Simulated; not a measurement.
CrSBr: the effect of functional

CrSBr:

```
CELL_PARAMETERS angstrom
3.54046 0.00000 0.00000
0.00000 4.75547 0.00000
0.00000 0.00000 8.39404
ATOMIC_POSITIONS crystal
Br 0.50000 0.50000 0.33404
Br 0.00000 0.00000 0.66596
Cr 0.00000 0.50000 0.12126
Cr 0.50000 0.00000 0.87874
S 0.00000 0.00000 0.07050
S 0.50000 0.50000 0.92950
```

The cell is a database's computed one.

Alike in all runs:

| Item | Value |
| --- | --- |
| Program | unnamed code |
| Task | band structure |
| Potentials or basis | all-electron LAPW, scalar-relativistic |
| Cutoff | 258 eV (chosen from the basis error) |
| Basis error allowed | 0.002 eV/atom |
| k mesh | 8 × 6 × 3 |
| Occupations | fermi-dirac, width 0.05 eV |
| Spin | collinear spin, ferromagnetic start |
| Starting moments | [0.0, 0.0, 3.0, 3.0, 0.0, 0.0] μB |

```csv
functional,gap on the mesh (eV),pressure (GPa),largest force (eV/Å)
PBE,0.45,0.2,0.14
LDA,?,?,?
PBEsol,0.32,-2.9,0.34
r2SCAN,1.07,-0.1,0.02
```

What does the run with functional LDA give?

gap on the mesh 0.16 eV; pressure -5.3 GPa; largest force 0.50 eV/Å.

Caveats: only a ferromagnetic start was run, and an antiferromagnetic order may lie lower in energy.

A k mesh can miss the band edges.

Wall time of the runs with 6 atoms in the input: LDA band structure, 61 s; PBE band structure, 69 s; PBEsol band structure, 82 s; r2SCAN band structure, 90 s. They ran on 4 threads of AMD EPYC 7R13 (Zen 3). Each time covers all that its run computed. The hosts were shared, and the program was a development build.
